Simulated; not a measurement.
The system is NaYbSe2.

```xyz
4
Lattice="2.0284 1.1711 6.9240 -2.0284 1.1711 6.9240 0.0000 -2.3422 6.9240" Properties=species:S:1:pos:R:3 pbc="T T T"
Yb    0.0000    0.0000   10.3860
Se    0.0000    0.0000   15.7373
Se    0.0000    0.0000    5.0347
Na    0.0000    0.0000    0.0000
```

- Program: an electronic-structure code
- Task: relaxation of cell and atoms
- Functional: BLYP
- Dispersion: D3(BJ)
- Potentials or basis: built-in PAW
- Cutoff: 420 eV (not typed: the program's choice for these potentials)
- k mesh: 8 × 8 × 8
- Occupations: fermi-dirac, width 0.05 eV
- Spin: collinear spin, ferromagnetic start
- Starting moments: [1.0, 0.0, 0.0, 0.0] μB

At the start: volume 24.67 Å³/atom.

Where does the relaxation end?

It ends after 5 steps and the volume is 23.68 Å³/atom (-4.0 %); space group R-3m (No. 166, to 0.05 Å); moment 0.54 μB per cell.

The path:
| step | energy change (eV) | largest force (eV/Å) | volume (Å³) |
| --- | --- | --- | --- |
| 1 | 0.0000 | 0.4189 | 98.69 |
| 2 | -0.0308 | 0.2972 | 96.69 |
| 3 | -0.0500 | 0.0346 | 95.61 |
| 4 | -0.0522 | 0.0080 | 94.70 |
| 5 | -0.0517 | 0.0079 | 94.70 |

Final structure:
```yaml
crystal:
  lattice:
    - [2.02388, 1.16849, 6.67427]
    - [-2.02388, 1.16849, 6.67427]
    - [0.00000, -2.33697, 6.67427]
  atoms:
    - { symbol: Yb, position: [0.50000, 0.50000, 0.50000] }
    - { symbol: Se, position: [0.75347, 0.75347, 0.75347] }
    - { symbol: Se, position: [0.24653, 0.24653, 0.24653] }
    - { symbol: Na, position: [0.00000, 0.00000, 0.00000] }
```

Caveat: the plane-wave basis is chosen anew once the cell has moved, so the energies of steps on either side of that aren't comparable; without U or exact exchange the f levels are misplaced, which can close gaps and shift moments and volumes; pairwise dispersion overbinds metals, which lowers pressure and volume; the PAW data sets come from PBE, with cores solved anew for the run's functional, which leaves a small shift of forces and pressure.

The BLYP+D3(BJ) cell relaxation behind this (4 atoms in its input) took 4.3 min on 2 threads of Arm Neoverse N1, with a peak memory of 0.67 GiB. Command: `dft run input.yaml --threads 2 --pin off --max-ram 5632MiB --backend cpu --events-out ev --progress --plain --runs-dir out`. The host was shared, so the time is rough. The program was a development build.
